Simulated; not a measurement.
Computed properties of RbAlF$_{4}$

```
Rb Al F
1.0
     3.65860    0.00000    0.00000
     0.00000    3.65860    0.00000
     0.00000    0.00000    6.30610
Rb Al F
1 1 4
Direct
  0.50000 0.50000 0.50000
  0.00000 0.00000 0.00000
  0.50000 0.00000 0.00000
  0.00000 0.50000 0.00000
  0.00000 0.00000 0.27700
  0.00000 0.00000 0.72300
```

Atoms are numbered in the order listed.

The cell is COD entry 1000453, as deposited and not checked against the literature; nothing was relaxed.

Methods: DFT, PBE, all-electron LAPW, scalar-relativistic; DFT, PBE, PAW with the program's default frozen-core files, scalar-relativistic.

For LAPW: a Γ-centred 6×6×3 k mesh, Fermi–Dirac smearing of 0.02 eV, basis error target 1 meV/atom, no spin polarisation. PAW takes a cutoff of 420 eV at this cell. The runs share mesh, smearing and spin set-up. Values come from LAPW unless marked.

* Pressure at this cell: 4.57 GPa
* Löwdin charges (with 0.19 e of the cell spilling out of the atomic basis, so their sizes and signs hang on that basis): Rb1 0.91, Al2 1.39, F3 -0.46, F5 -0.59 e
* Smallest direct gap on the path: 7.63 eV
* Stress xx, yy, zz (compression positive): 3.99, 3.99, 5.73 GPa
* Volume per atom: 14.07 Å³

Question: Predict this quantity. Bader charges (from the PAW run).

Answer: Rb1 +0.91, Al2 +2.61, F3 -0.89, F5 -0.87 e.

Question: Predict this quantity. Band gap.

Answer: 7.17 eV, indirect from X (0, 0.5, 0) to Γ.

Question: Give the computed value. Largest force.

Answer: 0.707 eV/Å on F5.

Of two timed runs behind this (inputs of 6 atoms), the shorter took 18 s of wall time and the longer 25 s, on 2 threads (processor not recorded). The program was a development build.
